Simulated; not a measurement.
# LaTiO3: the change of energy above lowest point with volume scale

Results calculated with an electronic-structure code, not measured. Free energy against uniform scaling of the volume at fixed shape and fractions; periodic cell, basis, potentials, k mesh and filling as listed.

The cell before it is scaled or strained (space group Pm-3m, No. 221):
```
CELL_PARAMETERS angstrom
3.92000 0.00000 0.00000
0.00000 3.92000 0.00000
0.00000 0.00000 3.92000
ATOMIC_POSITIONS crystal
La 0.00000 0.00000 0.00000
Ti 0.50000 0.50000 0.50000
O 0.50000 0.50000 0.00000
O 0.00000 0.50000 0.50000
O 0.50000 0.00000 0.50000
```

Settings of every row: functional PBE; dispersion none; potentials PAW; wave cutoff 500 eV; density cutoff 2000 eV; k mesh 6x6x6; k shift 0x0x0; occupations cold; smearing width 0.15 eV; spin none.

Limits: coarse k mesh, up to 40 meV an atom off; odd electron count without spin.

| row | volume scale | V (Å³/atom) | energy above lowest point (meV/atom) |
| --- | --- | --- | --- |
| 1 | 0.88 | 10.602 | 187.1 |
| 2 | 0.92 | 11.083 | ? |
| 3 | 0.96 | 11.565 | 31.9 |
| 4 | 1 | 12.047 | 3.7 |
| 5 | 1.04 | 12.529 | 0 |
| 6 | 1.08 | 13.011 | 16.2 |
| 7 | 1.12 | 13.493 | 48.6 |

Question: what energy above lowest point should row 2 give?

Worked fit of energy above lowest point. Take u = (V_r/V)^(2/3) − 1 with V_r = 12.288 Å³ an atom, which is twice the finite (Eulerian) strain; such expansions in the strain, on which the Birch-Murnaghan equation of state is built, carry the rest volume and the bulk modulus. The shown rows have u = 0.10339, 0.04125, 0.01329, -0.01287, -0.0374, -0.06046. Least squares give energy above lowest point = −0.93 + 132.78 × u + 15949.8 × u² + 3441 × u³ meV/atom; a parabola predicts inner rows, each left out in turn, worse (root mean square 0.57 against 0.077 meV/atom). All shown rows lie on it to the printed digit. Its lowest point lies at u = -0.0042, or V = 12.37 Å³ an atom, and the curvature there gives the bulk modulus at fixed shape and fractions, B = (4/9)(1 + u)² E″(u)/V = 182 GPa. The withheld row has u = 0.07123, so the fit gives −0.93 + 132.78 × (0.07123) + 15949.8 × (0.07123)² + 3441 × (0.07123)³ = 90.7 meV/atom.

The calculation gave 90.6 meV/atom. The fit lies 0.1 meV/atom (0.053 % of the column's range) above it, one unit of the last digit.

Timing: 7 timed runs behind this (inputs of 5 atoms) needed 1.6 to 2.4 s of wall time each (median 1.9 s), on one thread of Intel Xeon Platinum 8488C (Sapphire Rapids). The hosts were shared, so the times are rough. The program was a development build.
